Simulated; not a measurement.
The system is GdZn.

```xyz
2
Lattice="3.6180 0.0000 0.0000 0.0000 3.6180 0.0000 0.0000 0.0000 3.6180" Properties=species:S:1:pos:R:3 pbc="T T T"
Gd    0.0000    0.0000    0.0000
Zn    1.8090    1.8090    1.8090
```

Base run:

```yaml
Program: an electronic-structure code
Functional: LDA
Potentials_or_basis: all-electron LAPW, scalar-relativistic
Cutoff: 197 eV (chosen from the basis error)
Basis_error_allowed: 0.001 eV/atom
k_mesh: 7 × 7 × 7
Occupations: fermi-dirac, width 0.05 eV
Spin: collinear spin, ferromagnetic start
Starting_moments: "[7.0, 0.0] μB"
```

Its results: pressure -6.0 GPa; net moment 7.34 μB per cell; site moments Gd +7.16; Zn +0.04 μB.

**Question.** The run is repeated on the same cell with these changes: functional from LDA to PBEsol. What comes out?

**Answer.** Pressure -3.7 GPa; net moment 7.43 μB per cell; site moments Gd +7.22; Zn +0.04 μB.

PBEsol binds less tightly than LDA, so the same cell stands under more pressure.

Caveats: an open f shell can end in a state above the lowest.

Wall times with 2 atoms in the input: LDA band structure, 25 s; PBEsol band structure, 27 s. They ran on 2 threads of Arm Neoverse N1. Each time covers all that its run computed. The hosts were shared, and the program was a development build.
